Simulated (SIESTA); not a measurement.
GaAs:

```xyz
4
Lattice="3.9936 0.0000 0.0000 -1.9968 3.4586 0.0000 0.0000 0.0000 6.5861" Properties=species:S:1:pos:R:3 pbc="T T T"
As    1.9968    1.1529    5.7564
As    0.0000    2.3057    2.4633
Ga    1.9968    1.1529    3.2929
Ga    0.0000    2.3057    6.5860
```

Measurements of this composition are mostly on another form, of space group No. 216.

Base run:

* Program: SIESTA 5.4.2
* Functional: PBE
* Potentials or basis: PseudoDojo 0.4 standard (PBE files)
* Basis: DZP (energy shift 0.002 Ry; radii capped at 9.5 bohr)
* Grid cutoff: 800 Ry
* Energy shift: 0.002 Ry
* k mesh: 6 × 6 × 3
* Occupations: fermi-dirac, width 0.05 eV
* Spin: no spin polarisation

Its results: band gap on the k mesh 0.45 eV, direct; pressure 4.8 GPa; largest force 0.033 eV/Å.

Question: The run is repeated on the same cell with these changes: potentials or basis from PseudoDojo 0.4 standard (PBE files) to PseudoDojo 0.4 standard (PBE files, fully relativistic); spin from no spin polarisation to non-collinear spin, zero start, spin-orbit coupling. What comes out?

Answer: Band gap on the k mesh 0.34 eV, direct; pressure 4.9 GPa; net moment 0.00 μB per cell; largest force 0.031 eV/Å.

Spin-orbit coupling splits the band edges, which narrows the gap.

Caveats: semicore shells carry a single zeta, which can move pressures by several GPa and volumes by a few percent; the basis of atomic orbitals isn't converged, which shifts pressures, moduli and gaps; the basis holds too few empty states to meet the f-sum rule, so the spectrum is short of weight at high energy (some runs).

Timing: of two timed runs behind this (inputs of 4 atoms), the shorter took 2.7 min of wall time and the longer 8 min, on one thread of Arm Neoverse V1. Of these: PBE band structure with spin-orbit coupling, 8 min. Launch command: `siesta < GaAs.fdf > GaAs.out 2>&1`. The hosts were shared with other jobs.
